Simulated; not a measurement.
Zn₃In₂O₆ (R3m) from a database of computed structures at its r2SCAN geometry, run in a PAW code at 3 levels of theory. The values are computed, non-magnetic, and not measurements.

The PBE+SOC input:
```yaml
crystal:
  lattice:
    - [1.704545706, 0.9841199222, 13.9043269986]
    - [-1.704545706, 0.9841199222, 13.9043269986]
    - [0.0, -1.9682398444, 13.9043269986]
  atoms:
    - { symbol: Zn, position: [0.73767612, 0.73767612, 0.73767612] }
    - { symbol: Zn, position: [0.2616011737, 0.2616011737, 0.2616011737] }
    - { symbol: Zn, position: [0.8688899506, 0.8688899506, 0.8688899506] }
    - { symbol: In, position: [0.9995617541, 0.9995617541, 0.9995617541] }
    - { symbol: In, position: [0.1368578006, 0.1368578006, 0.1368578006] }
    - { symbol: O, position: [0.0847815555, 0.0847815555, 0.0847815555] }
    - { symbol: O, position: [0.9160831018, 0.9160831018, 0.9160831018] }
    - { symbol: O, position: [0.8049181238, 0.8049181238, 0.8049181238] }
    - { symbol: O, position: [0.1896488107, 0.1896488107, 0.1896488107] }
    - { symbol: O, position: [0.6912383318, 0.6912383318, 0.6912383318] }
    - { symbol: O, position: [0.3086972775, 0.3086972775, 0.3086972775] }
kpoints:
  mp_grid: { grid: [8, 8, 8] }
  band_path:
    path:
      - [0.0, 0.0, 0.0]
      - [-0.5, -0.5, -0.5]
      - [-0.5, -0.1700063466, -0.8299936534]
      - [-0.1700063466, 0.1700063466, -0.5]
      - [0.0, 0.0, -0.5]
      - [0.0, 0.3350031733, -0.3350031733]
      - [-0.3350031733, 0.0, -0.6649968267]
      - [-0.5, 0.0, -0.5]
    npoints: 1
hamiltonian:
  xc: pbe
scf:
  occupations: { method: fermi_dirac, width: 0.02 }
  n_extra_bands: 12
magnetization:
  noncollinear: true
  spin_orbit: true
output:
  forces: true
  stress: true
  eigenvalues: true
```

Main results, then, where recorded, the levels near the gap in eV from the Fermi energy (columns number the bands from 0), one row a point of the path (Γ, T, H₂, H₀, L, S₀, S₂, F):
```
Crystal: 11 atoms, lattice volume = 139.945 Å³
Symmetry: 6 space group operations + 6 with time reversal
Magnetic group: BNS 160.66 (UNI 1296)
```
```
Basis set: ecut = 420 eV, 2735 PW (Γ), FFT grids on a1−a3, a2−a3, a3
k-points: 65 of 512 (time reversal used)
SCF 1 converged in 13 iterations: F = -24562.063024 eV  dr2 = 2.36e-8
Free energy (F): -24562.063024 eV
Fermi energy:    8.131569 eV
--- Forces (eV/Å), atoms counted from 1 ---
  atom   1  Zn      0.00000      0.00000      0.05368
  atom   2  Zn      0.00000      0.00000    -0.03868
  atom   3  Zn      0.00000      0.00000    -0.05545
  atom   4  In      0.00000      0.00000      0.02218
  atom   5  In      0.00000      0.00000    -0.02637
  atom   6  O       0.00000      0.00000    -0.06955
  atom   7  O       0.00000      0.00000      0.07677
  atom   8  O       0.00000      0.00000      0.02276
  atom   9  O       0.00000      0.00000      0.04780
  atom  10  O       0.00000      0.00000      0.02102
  atom  11  O       0.00000      0.00000    -0.05412
--- Stress (GPa, compression-positive) ---
        5.841386       0.000000       0.000000
        0.000000       5.841386       0.000000
        0.000000       0.000000       5.688056
  P = ⅓ Tr σ = 5.7903 GPa (57.903 kbar)
```

PBE+SOC gives a direct gap of 0.68 eV at Γ.

Problem. In the first input these blocks are replaced (the band path and keys that only write files left aside):
```yaml
kpoints:
  mp_grid: { grid: [6, 6, 6] }
hamiltonian:
  xc: hse06
scf:
  occupations: { method: fixed }
  n_extra_bands: 6
```
(magnetization left out)
What comes out?

Solution.
```
Basis set: ecut = 420 eV, 2735 PW (Γ), FFT grids on a1−a3, a2−a3, a3
k-points: 32 of 216 (time reversal used)
SCF 1 stopped early in 6 iterations: F = -24558.052211 eV  dr2 = 2.35e-6
Exchange kernel: α = 0.2500, screened, ω = 0.2079 Å⁻¹, Wigner–Seitz truncation, v(0) = 1045.7439 eV·Å³, q-mesh 6×6×6
SCF 2 stopped early in 8 iterations: F = -24564.920145 eV  dr2 = 6.53e-6
hybrid outer 1: dexx = +6.813e-2 eV, tail = 2.06e-4 eV
SCF 3 converged in 7 iterations: F = -24564.917166 eV  dr2 = 5.25e-10
hybrid outer 2: dexx = +3.530e-6 eV, tail = 5.97e-8 eV, Δε = 4.27e-3 eV, ΔF = 1.08e-2 eV/Å
SCF 4 converged in 2 iterations: F = -24564.917166 eV  dr2 = 7.00e-10
hybrid outer 3: dexx = +1.284e-9 eV, tail = 1.86e-9 eV, Δε = 8.77e-5 eV, ΔF = 8.52e-5 eV/Å
Free energy (F): -24564.917166 eV
Fermi energy:    6.553238 eV
--- Forces (eV/Å), atoms counted from 1 ---
  atom   1  Zn      0.00000      0.00000    -0.01655
  atom   2  Zn      0.00000      0.00000      0.01479
  atom   3  Zn      0.00000      0.00000      0.01864
  atom   4  In      0.00000      0.00000    -0.02362
  atom   5  In      0.00000      0.00000      0.01033
  atom   6  O       0.00000      0.00000      0.14207
  atom   7  O       0.00000      0.00000    -0.03534
  atom   8  O       0.00000      0.00000    -0.02824
  atom   9  O       0.00000      0.00000    -0.12152
  atom  10  O       0.00000      0.00000    -0.12824
  atom  11  O       0.00000      0.00000      0.16764
--- Stress (GPa, compression-positive) ---
        0.147422       0.000000       0.000000
        0.000000       0.147422       0.000000
        0.000000       0.000000       0.604739
  P = ⅓ Tr σ = 0.2999 GPa (2.999 kbar)
```
```tsv
band_45	band_46	band_47	band_48	band_49	band_50	band_51
-0.440	-0.307	0.000	0.000	2.229	4.079	4.540
-0.428	-0.428	-0.001	-0.001	2.708	3.221	5.354
-1.005	-0.903	-0.632	-0.550	8.247	8.828	8.984
-1.005	-0.903	-0.632	-0.550	8.247	8.828	8.984
-1.031	-1.021	-0.540	-0.267	6.887	7.228	7.521
-1.001	-0.908	-0.632	-0.550	8.248	8.830	8.986
-1.001	-0.908	-0.632	-0.550	8.248	8.830	8.986
-1.035	-0.808	-0.557	-0.268	6.907	7.209	7.504
```
The HSE06 gap is direct at Γ: 2.23 eV. The mean pressure at these positions is +0.3 GPa, compression counted positive. (The program warns that its thresholds are loose for a hybrid's stress.)

Problem. In the first input these blocks are replaced (the band path and keys that only write files left aside):
```yaml
kpoints:
  mp_grid: { grid: [6, 6, 6] }
hamiltonian:
  xc: pbe0
scf:
  occupations: { method: fixed }
  n_extra_bands: 6
```
(magnetization left out)
What comes out?

Solution.
```
Basis set: ecut = 420 eV, 2735 PW (Γ), FFT grids on a1−a3, a2−a3, a3
k-points: 32 of 216 (time reversal used)
SCF 1 stopped early in 6 iterations: F = -24558.050535 eV  dr2 = 2.38e-6
Exchange kernel: α = 0.2500, full range, Wigner–Seitz truncation, v(0) = 26676.0736 eV·Å³, q-mesh 6×6×6
SCF 2 stopped early in 7 iterations: F = -24564.270084 eV  dr2 = 2.63e-5
hybrid outer 1: dexx = +9.004e-2 eV, tail = 2.51e-4 eV
SCF 3 converged in 7 iterations: F = -24564.267591 eV  dr2 = 2.13e-9
hybrid outer 2: dexx = +4.811e-6 eV, tail = 7.73e-8 eV, Δε = 4.05e-3 eV, ΔF = 8.04e-3 eV/Å
Free energy (F): -24564.267590 eV
Fermi energy:    6.162098 eV
--- Forces (eV/Å), atoms counted from 1 ---
  atom   1  Zn      0.00000      0.00000    -0.02179
  atom   2  Zn      0.00000      0.00000      0.01755
  atom   3  Zn      0.00000      0.00000      0.02311
  atom   4  In      0.00000      0.00000    -0.02497
  atom   5  In      0.00000      0.00000      0.01090
  atom   6  O       0.00000      0.00000      0.14040
  atom   7  O       0.00000      0.00000    -0.03713
  atom   8  O       0.00000      0.00000    -0.02864
  atom   9  O       0.00000      0.00000    -0.12079
  atom  10  O       0.00000      0.00000    -0.12483
  atom  11  O       0.00000      0.00000      0.16632
--- Stress (GPa, compression-positive) ---
       -0.045125       0.000000       0.000000
        0.000000      -0.045125       0.000000
        0.000000       0.000000       0.430897
  P = ⅓ Tr σ = 0.1135 GPa (1.135 kbar)
```
```tsv
band_45	band_46	band_47	band_48	band_49	band_50	band_51
-0.444	-0.301	0.000	0.000	2.908	4.806	5.264
-0.434	-0.434	-0.001	-0.001	3.403	3.919	6.096
-1.022	-0.919	-0.646	-0.562	9.020	9.568	9.753
-1.022	-0.919	-0.646	-0.562	9.020	9.568	9.753
-1.044	-1.036	-0.553	-0.275	7.624	7.976	8.257
-1.017	-0.924	-0.646	-0.562	9.021	9.571	9.755
-1.017	-0.924	-0.646	-0.562	9.021	9.571	9.755
-1.048	-0.823	-0.569	-0.275	7.643	7.959	8.245
```
With PBE0 the gap is 2.91 eV and direct, at Γ. The mean stress, +0.1 GPa, is small, and the program warns that its thresholds are loose for a hybrid's stress.

The hybrids run on coarser meshes, which limits their stresses and small splittings of levels.

Totals of different functionals, or with and without spin-orbit coupling, can't be compared.

Only the levels marked +SOC include spin-orbit coupling.

Run times: 6 timed runs behind this (inputs of 11 atoms) took 14 s to 5 min of wall time each (median 28 s), on one NVIDIA H100 GPU, with 2 threads of AMD EPYC 7R13 (Zen 3). For example: PBE band structure, 15 s; PBE relaxation, 26 s; r2SCAN relaxation, 29 s; PBE0 single point, 4.3 min; HSE06 single point, 5 min. Each time covers all that its run computed. The hosts were shared, so the times are rough. The program was a development build.
